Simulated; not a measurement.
The system is FePbO3.

```
CELL_PARAMETERS angstrom
3.94754 0.00000 0.00000
0.00000 3.94754 0.00000
0.00000 0.00000 3.94754
ATOMIC_POSITIONS crystal
Pb 0.00000 0.00000 0.00000
Fe 0.50000 0.50000 0.50000
O 0.00000 0.50000 0.50000
O 0.50000 0.00000 0.50000
O 0.50000 0.50000 0.00000
```

Measurements of this composition are mostly on another form, of space group No. 63.

- Program: an electronic-structure code
- Task: relaxation of cell and atoms
- Functional: LDA
- Potentials or basis: built-in PAW
- Cutoff: 420 eV (not typed: the program's choice for these potentials)
- k mesh: 5 × 5 × 5
- Occupations: fermi-dirac, width 0.05 eV
- Spin: collinear spin, ferromagnetic start
- Starting moments: [0.0, 3.0, 0.0, 0.0, 0.0] μB

At the start: volume 12.30 Å³/atom.

Question: Where does the relaxation end?

Answer: It ends after 8 steps and the volume is 10.65 Å³/atom (-13.4 %); space group Pm-3m (No. 221, to 0.05 Å); moment 2.88 μB per cell.

The path:
```tsv
step	energy change (eV)	largest force (eV/Å)	volume (Å³)
1	0.0000	0.0000	61.51
2	-0.5432	0.0000	55.50
3	-0.5958	0.0000	52.59
4	-0.5991	0.0000	53.52
5	-0.5995	0.0000	53.46
6	-0.5769	0.0000	53.46
7	-0.5786	0.0000	53.26
8	-0.5763	0.0000	53.26
```

Final structure:
```
Pb Fe O
1.0
     3.76241    0.00000    0.00000
     0.00000    3.76241    0.00000
     0.00000    0.00000    3.76241
Pb Fe O
1 1 3
Direct
  0.00000 0.00000 0.00000
  0.50000 0.50000 0.50000
  0.00000 0.50000 0.50000
  0.50000 0.00000 0.50000
  0.50000 0.50000 0.00000
```

Caveat: the plane-wave basis is chosen anew once the cell has moved, so the energies of steps on either side of that aren't comparable; the pressure holds a Pulay correction of +1.0 GPa for the finite cutoff; a cell with one magnetic atom can't hold antiferromagnetic order, which such compounds often take; the PAW data sets come from PBE, with cores solved anew for the run's functional, which leaves a small shift of forces and pressure.

Cost: the LDA cell relaxation behind this (5 atoms in its input) needed 12 s (wall time) on 2 threads of Arm Neoverse V2, with a peak memory of 0.34 GiB. The command was `dft run input.yaml --threads 2 --pin off --max-ram 5632MiB --backend cpu --events-out ev --progress --plain --runs-dir out`. The host was shared with other jobs. The program was a development build.
